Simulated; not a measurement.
# Ti2Ag (I4/mmm): reference runs

How does Ti2Ag come out in PBEsol? The cell is run as given and disturbed.

All numbers are computed with an electronic-structure code; they aren't measurements. Logs are shortened: lines on timing, memory, paths and dates and some standing lists are left out, and cuts for length are marked.

### 1 The structure

It takes space group I4/mmm (No. 139, tetragonal). The conventional cell has a = 2.945 Å, b = 2.945 Å, c = 11.824 Å, α = 90.00°, β = 90.00°, γ = 90.00°. Ag (site symmetry 4/mmm) is surrounded by 8 Ti at 2.91 Å and 4 Ag at 2.95 Å. Around Ti (site symmetry 4mm) lie 8 Ti at 2.79 to 2.95 Å and 4 Ag at 2.91 Å.

The cell comes from a database or a generator and needn't be the stable form of this composition.

### 2 Single point, PBEsol

input.yaml reads:

```yaml
crystal:
  lattice:
    - [-1.47266412, 1.47266412, 5.91195787]
    - [1.47266412, -1.47266412, 5.91195787]
    - [1.47266412, 1.47266412, -5.91195787]
  atoms:
    - { symbol: Ag, position: [0.0, 0.0, 0.0] }
    - { symbol: Ti, position: [0.67151062, 0.67151062, 0.0] }
    - { symbol: Ti, position: [0.32848938, 0.32848938, 0.0] }
hamiltonian:
  xc: pbesol
  pseudopotentials: { kind: paw }
kpoints:
  mp_grid: { grid: [13, 13, 13] }
scf:
  occupations: { method: fermi_dirac, width: 0.05 }
output:
  forces: true
  stress: true
  eigenvalues: true
  write_density: true
  write_potential: true
  elf: true
  volumetric_format: npy
```

Potentials or basis: built-in PAW.

Run with:

```console
dft run input.yaml --threads 2 --pin off --max-ram 5632MiB --backend cpu --events-out ev --progress --plain --runs-dir out
```

The log of the run:

```text
Warning: RAYON_NUM_THREADS=2 ignored (pool sized by the plan → 2); use --threads N
basis.fft_grid_basis auto: the FFT boxes are laid along the combinations [[1, -1, 0], [0, 1, 0], [1, 0, 1]] of the cell's own vectors, 4.165, 6.268 and 2.945 Å long. The dense box has 30×45×20 points. Along the cell's own vectors, as sized, it would have 45×45×45, 3.38 times as many. Of the 16 symmetry operations that the crystal satisfies within crystal.symmetry.tolerance (time reversal apart; of a slab, those that keep its plane) the dense box along the cell's own vectors carries 16, and the one as laid loses 14 of those. basis.fft_grid_basis: typed keeps the cell's own vectors: state it where this run's energies or levels are differenced outside the engine with another run's, or held beside a run that keeps those vectors. Those combinations have planes normal to reciprocal vector 3, as the cell's own vectors have. Each planar average written beside output.write_density, output.write_potential has a row for each plane of the box: 20. The volumetric files lie along those combinations, not along the cell's own vectors: a cube or XSF file states them, and fields.json those of NumPy files.
Engine: dft, aarch64-unknown-linux-gnu
Pseudopotentials: kind: paw
Pseudopotential: Ag, paw, valence charge 19, recommended cutoff 420 eV (normal), Ag.paw
Pseudopotential: Ti, paw, valence charge 12, recommended cutoff 420 eV (normal), Ti.paw
Functional definition: PBEsol
  exchange = pbesol_x
  correlation = pbesol_c
Crystal: 3 atoms, lattice volume = 51.286 Å³
Basis set: ecut = 420 eV, 999 PW (Γ), FFT grids on a1−a2, a2, a1+a3, exchange–correlation on 60×90×40 points (8 copies of the dense FFT grid, shifted against one another)
Bands: 26, of which v1, the nominal top of the filled ones, is band 22 counted from 1 (21 counted from 0)
Symmetry: 16 space group operations
Space group: I4/mmm (ITA 139), of the structure as read, at distance tolerance 3.7e-5 Å
k-points: 196 of 2197
Non-local potential: Ag, projectors of the file, l = 0: 3, l = 1: 2, l = 2: 2, l = 3: 1
Non-local potential: Ti, projectors of the file, l = 0: 3, l = 1: 2, l = 2: 3, l = 3: 1
PAW form: soft (Blöchl's): semilocal exchange-correlation on the pseudo side does not see the compensation charge
PAW frozen core: Ag, regenerated for the run's functional, and the local potential with it (the file was generated under x = pbe(κ = 0.804, μ = 0.2195149727645171), c = pbe(β = 0.06672455060314922))
PAW frozen core: Ti, regenerated for the run's functional, and the local potential with it (the file was generated under x = pbe(κ = 0.804, μ = 0.2195149727645171), c = pbe(β = 0.06672455060314922))
PAW one-centre angular grid: Ag, 590 points (default); XC on 64 Gauss nodes
PAW one-centre angular grid: Ti, 590 points (default); XC on 64 Gauss nodes
Initial density: superposition of atomic densities (neutral atoms: chi_scale 0, normalization atom), corrected by the library's trained network
Initial wavefunctions: pseudopotential atomic-orbital guess
Functional: x = pbesol(κ = 0.804, μ = 0.12345679012345678), c = pbesol(β = 0.046)
SCF iter   1: F=—  HF=-12470.292393 eV  |F-HF|=—  |Δ(HF+E_count)|=         —  Δρ=9.67e-3  dr2=4.84e-2  ethr=1.77e-3  ⟨swp⟩=3.1  Hψ=16616  notcnv=0
preconditioner: auto → Kerker (q_TF=auto, 2.649 Å⁻¹)  [metal: Δε(μ)=0.005 eV  Ē_g=4.665 eV  σ=0.050 eV  W_gap=0.02  n_scr=12 (ndim 8)  ℏωp=22.6 eV  f_vac=0.000  D(μ)=1.80/eV (n_scr^D=12)]
SCF iter   2: F=—  HF=-12470.283302 eV  |F-HF|=—  |Δ(HF+E_count)|=   9.09e-3  Δρ=4.21e-3  dr2=1.15e-2  ethr=1.13e-4  ⟨swp⟩=2.9  Hψ=9256  notcnv=0
SCF iter   3: F=—  HF=-12470.281402 eV  |F-HF|=—  |Δ(HF+E_count)|=   1.90e-3  Δρ=1.19e-3  dr2=1.14e-3  ethr=2.67e-5  ⟨swp⟩=2.0  Hψ=6687  notcnv=0
SCF iter   4: F=—  HF=-12470.281241 eV  |F-HF|=—  |Δ(HF+E_count)|=   1.61e-4  Δρ=2.88e-4  dr2=6.75e-5  ethr=2.66e-6  ⟨swp⟩=2.0  Hψ=6706  notcnv=0
SCF iter   5: F=—  HF=-12470.281221 eV  |F-HF|=—  |Δ(HF+E_count)|=   2.01e-5  Δρ=7.88e-5  dr2=2.44e-6  ethr=1.57e-7  ⟨swp⟩=2.1  Hψ=6869  notcnv=0
SCF iter   6: F=—  HF=-12470.281220 eV  |F-HF|=—  |Δ(HF+E_count)|=   4.29e-7  Δρ=1.93e-5  dr2=1.55e-7  ethr=5.67e-9  ⟨swp⟩=3.0  Hψ=9578  notcnv=0
SCF iter   7: F=-12470.281220 eV  HF=-12470.281220 eV  |F-HF|=4.63e-9  |Δ(HF+E_count)|=   2.27e-8  Δρ=3.92e-6  dr2=8.68e-9  ethr=2.33e-10  ⟨swp⟩=7.1  Hψ=27993  notcnv=0
SCF 1 converged in 7 iterations: F = -12470.281220 eV  dr2 = 8.68e-9
SCF converged after 7 iterations
Free energy (F): -12470.281220 eV
Harris-Foulkes:  -12470.281220 eV  (|F-HF|=4.63e-9)
Internal energy: -12470.264444 eV  (E = F + TS)
E sigma→0 (E₀):  -12470.272832 eV
Entropy (-TS):   -0.016777 eV (-5.592 meV/atom)
Fermi energy:    14.883701 eV
--- Per-component energies (eV) ---
  E_band       = -571.725092
  E_kinetic    = 1070.273908
  E_local      = -4090.304555  (includes V_loc(G=0)·N_el)
  E_nonlocal   = 98.680170
  E_hartree    = 1788.230047
  E_xc         = -377.690610
  E_vxc        = -478.186498  (∫ρ·V_xc dr)
  E_paw        = -5877.219249  (= ΣΔE_a)
  E_vpaw       = -748.644348  (= ΣTr[D̂ρ^β])
  E_aug_tail   = 0.000534  (compensation charges beyond the density's cutoff)
  E_ewald      = -5082.836196
  E_core_change = 0.601508  (= ΣΔE_core)
  E_smearing   = -0.016777  (= −TS)
  E_closure    = -0.000000  (closes the sum)
  Σ components = -12470.281220   (vs F -12470.281220, Δ=0.00e0)
--- Forces (eV/Å), atoms counted from 1 ---
  atom   1  Ag     0.00000000     0.00000000     0.00000000
  atom   2  Ti    -0.00000000    -0.00000000     0.00122647
  atom   3  Ti     0.00000000     0.00000000    -0.00122647
  max |Σ_I F_I| component: 2.17e-19 eV/Å
--- Stress (GPa, compression-positive) ---
       -3.552855      -0.000000       0.000000
       -0.000000      -3.552855       0.000000
        0.000000      -0.000000      -3.119299
  P = ⅓ Tr σ = -3.4083 GPa (-34.083 kbar)
--- Band table (eV; the first three rows and the last of 196) ---
  k-point 0: bands = ["-77.6116", "-41.8726", "-41.7466", "-41.0782", "-41.0561", "-41.0561", "-18.3672", "-18.0955", "-18.0955", "-17.9775", "-17.8976", "-17.8976", "7.7369", "8.8360", "9.0616", "10.3340", "10.3340", "10.8661", "11.7135", "13.2834", "13.3697", "15.2010", "15.6337", "16.0636", "16.0636", "17.0911"]
  k-point 1: bands = ["-77.6111", "-41.8650", "-41.7457", "-41.0780", "-41.0596", "-41.0595", "-18.3618", "-18.1280", "-18.1152", "-17.9547", "-17.9210", "-17.9106", "7.9811", "8.9316", "9.1675", "10.2145", "10.2617", "10.7751", "11.9683", "13.3628", "13.4013", "15.2546", "15.3423", "15.9948", "16.5428", "16.6250"]
  k-point 2: bands = ["-77.6098", "-41.8439", "-41.7434", "-41.0775", "-41.0695", "-41.0692", "-18.3501", "-18.1808", "-18.1698", "-17.9808", "-17.9463", "-17.9281", "8.6651", "9.2150", "9.4324", "9.9606", "10.0741", "10.5397", "12.5973", "13.3663", "13.6976", "15.1978", "15.3921", "15.8660", "16.2006", "16.6482"]
  k-point 195: bands = ["-77.6114", "-41.8721", "-41.7422", "-41.0788", "-41.0599", "-41.0558", "-18.3567", "-18.1280", "-18.0908", "-17.9729", "-17.9143", "-17.8991", "8.3851", "8.8756", "9.4557", "9.7136", "10.3402", "10.4214", "10.8203", "13.4682", "13.7464", "15.0898", "15.7943", "15.8412", "16.6251", "16.9625"]
```

It took 10 s on 2 threads of Arm Neoverse V2, shared host; peak memory 0.47 GiB.

Results:

- Free energy: -12470.2812 eV
- Pressure: -3.4 GPa
- Band gap on the k mesh: none (metal or under the smearing width)

Stress tensor (GPa, compression positive):
```
-3.55  0.00  0.00
 0.00 -3.55  0.00
 0.00  0.00 -3.12
```

Caveat: the PAW data sets come from PBE, with cores solved anew for the run's functional, which leaves a small shift of forces and pressure.

### 3 Single point, PBEsol (atoms moved at random, drawn with an rms of 0.05 Å)

Changes to input.yaml since step 2:

```diff
@@ -6,5 +6,5 @@
   atoms:
-    - { symbol: Ag, position: [0.0, 0.0, 0.0] }
-    - { symbol: Ti, position: [0.67151062, 0.67151062, 0.0] }
-    - { symbol: Ti, position: [0.32848938, 0.32848938, 0.0] }
+    - { symbol: Ag, position: [-0.007065, -0.015262, -0.02826] }
+    - { symbol: Ti, position: [0.679315, 0.655971, -0.001916] }
+    - { symbol: Ti, position: [0.331658, 0.319284, -0.00311] }
 hamiltonian:
```

Potentials or basis: built-in PAW.

Run with:

```console
dft run input.yaml --threads 2 --pin off --max-ram 5632MiB --backend cpu --events-out ev --progress --plain --runs-dir out
```

The log of the run:

```text
Warning: RAYON_NUM_THREADS=2 ignored (pool sized by the plan → 2); use --threads N
basis.fft_grid_basis auto: the FFT boxes are laid along the combinations [[1, -1, 0], [0, 1, 0], [1, 0, 1]] of the cell's own vectors, 4.165, 6.268 and 2.945 Å long. The dense box has 30×45×20 points. Along the cell's own vectors, as sized, it would have 45×45×45, 3.38 times as many. basis.fft_grid_basis: typed keeps the cell's own vectors: state it where this run's energies or levels are differenced outside the engine with another run's, or held beside a run that keeps those vectors. Those combinations have planes normal to reciprocal vector 3, as the cell's own vectors have. Each planar average written beside output.write_density, output.write_potential has a row for each plane of the box: 20. The volumetric files lie along those combinations, not along the cell's own vectors: a cube or XSF file states them, and fields.json those of NumPy files.
Engine: dft, aarch64-unknown-linux-gnu
Pseudopotentials: kind: paw
[... 63 lines left out ...]
  P = ⅓ Tr σ = -3.3537 GPa (-33.537 kbar)
--- Band table (eV; the first three rows and the last of 1099) ---
  k-point 0: bands = ["-77.6326", "-41.8733", "-41.7518", "-41.0993", "-41.0770", "-41.0758", "-18.3648", "-18.0934", "-18.0933", "-17.9831", "-17.9042", "-17.9033", "7.7277", "8.8099", "9.0407", "10.3076", "10.3089", "10.8420", "11.7177", "13.3151", "13.3709", "15.1761", "15.6867", "16.0781", "16.0835", "17.1121"]
  k-point 1: bands = ["-77.6321", "-41.8659", "-41.7506", "-41.0993", "-41.0805", "-41.0792", "-18.3591", "-18.1260", "-18.1129", "-17.9611", "-17.9273", "-17.9161", "7.9718", "8.9056", "9.1463", "10.1893", "10.2367", "10.7506", "11.9736", "13.3635", "13.4340", "15.2299", "15.3778", "16.0084", "16.5599", "16.6327"]
  k-point 2: bands = ["-77.6307", "-41.8456", "-41.7474", "-41.0996", "-41.0901", "-41.0883", "-18.3467", "-18.1788", "-18.1671", "-17.9869", "-17.9545", "-17.9331", "8.6557", "9.1891", "9.4105", "9.9374", "10.0497", "10.5142", "12.6053", "13.3676", "13.7290", "15.2139", "15.3816", "15.8779", "16.2100", "16.6248"]
  k-point 1098: bands = ["-77.6279", "-41.7950", "-41.7495", "-41.1332", "-41.0969", "-41.0867", "-18.3935", "-18.3865", "-18.0989", "-18.0648", "-17.9932", "-17.9613", "9.1986", "9.3906", "9.7662", "9.9362", "10.0840", "11.5959", "13.1322", "13.7044", "14.0807", "15.0080", "15.3052", "15.7888", "15.8800", "16.0920"]
```

rho_z.tsv:

```text
# z_ang	rho[e/angstrom^3]
# format = dft-planar-average/11
# lattice	-1.472664120	1.472664120	5.911957870
# lattice	1.472664120	-1.472664120	5.911957870
# lattice	1.472664120	1.472664120	-5.911957870
# sites	3
# site	47	-0.053688916	-0.029546060	0.035075646
# site	22	-0.037199496	0.031556247	7.905481888
# site	22	-0.022802731	0.013642760	3.866727869
0.000000	1.679441e0
0.313404	1.591084e0
0.626807	1.409451e0
0.940211	1.164082e0
1.253614	8.961974e-1
1.567018	6.497899e-1
[... 12 lines left out ...]
5.641265	1.531014e0
5.954668	1.659241e0
```

v_z.tsv:

```text
# z_ang	v_es[eV]	v_tot[eV]
# format = dft-planar-average/11
# xc	pbesol
# density_cutoff_ev	1680
# datasets	Ag=:simpson_from_first_knot:soft:shift=-955930	Ti=:simpson_from_first_knot:soft:shift=-797321
# lattice	-1.472664120	1.472664120	5.911957870
# lattice	1.472664120	-1.472664120	5.911957870
# lattice	1.472664120	1.472664120	-5.911957870
# sites	3
# site	47	-0.053688916	-0.029546060	0.035075646
# site	22	-0.037199496	0.031556247	7.905481888
# site	22	-0.022802731	0.013642760	3.866727869
0.000000	3.667252e0	-9.476386e0
0.313404	3.932421e0	-9.112143e0
0.626807	4.545122e0	-8.278157e0
0.940211	5.480841e0	-7.008404e0
1.253614	6.697565e0	-5.365866e0
1.567018	8.124938e0	-3.448030e0
[... 12 lines left out ...]
5.641265	4.208123e0	-8.754952e0
5.954668	3.760169e0	-9.357643e0
```

It took 1.8 min on 2 threads of Arm Neoverse V2, shared host; peak memory 1.4 GiB.

What came out:

```
Free energy            : -12470.2657 eV
Pressure               : -3.4 GPa
Largest force          : 0.327 eV/Å
Band gap on the k mesh : none (metal or under the smearing width)
```

Forces on the atoms (eV/Å):
```
Ag   0.070  0.166 -0.267
Ti   0.025 -0.178  0.273
Ti  -0.094  0.012 -0.006
```

Caveat: the PAW data sets come from PBE, with cores solved anew for the run's functional, which leaves a small shift of forces and pressure.
